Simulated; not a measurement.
Independent-particle absorption of KScO2 (R-3m, a = 3.242 Å, b = 3.242 Å, c = 18.447 Å, α = 90.00°, β = 90.00°, γ = 120.00°), no local fields or excitons, 0.1 eV broadening. The calculation used an electronic-structure code, DFT PBE, scalar-relativistic, plane waves, PAW.

Settings: cutoff 420 eV, Γ-centred mesh 9×9×9 on the computed 4-atom cell, Gaussian smearing of 0.02 eV; no spin polarisation. The spectrum is summed on a 14×14×14 mesh.

```
K Sc O
1.0
     1.62083    0.93579    6.14892
    -1.62083    0.93579    6.14892
     0.00000   -1.87158    6.14892
K Sc O
1 1 2
Direct
  0.00000 0.00000 0.00000
  0.50000 0.50000 0.50000
  0.77420 0.77420 0.77420
  0.22580 0.22580 0.22580
```

(photon energy (eV), ε2,zz): (0.0, 0.00), (0.4, 0.00), (0.8, 0.00), (1.2, 0.00), (1.6, 0.00), (2.0, 0.00), (2.4, 0.00), (2.8, 0.00), (3.2, 0.00), (3.6, 0.00), (4.0, 0.02), (4.4, 1.71), (4.8, 1.96), (5.2, 2.10), (5.6, 2.66), (6.0, 2.08), (6.4, 2.19), (6.8, 3.54), (7.2, 2.14), (7.6, 4.77), (8.0, 6.57), (8.4, 7.83), (8.8, 4.33), (9.2, 3.21), (9.6, 3.43), (10.0, 2.59), (10.4, 1.76), (10.8, 2.44), (11.2, 2.02), (11.6, 2.00), (12.0, 0.88), (12.4, 1.49), (12.8, 0.90), (13.2, 0.39), (13.6, 0.38), (14.0, 0.43)

The strongest peak lies near 8.4 eV. ε∞ (xx, yy, zz) = 4.2, 4.2, 3.8.

Cost: 1 run of about 3.1 core-minutes, on Arm Neoverse V1 (shared hosts).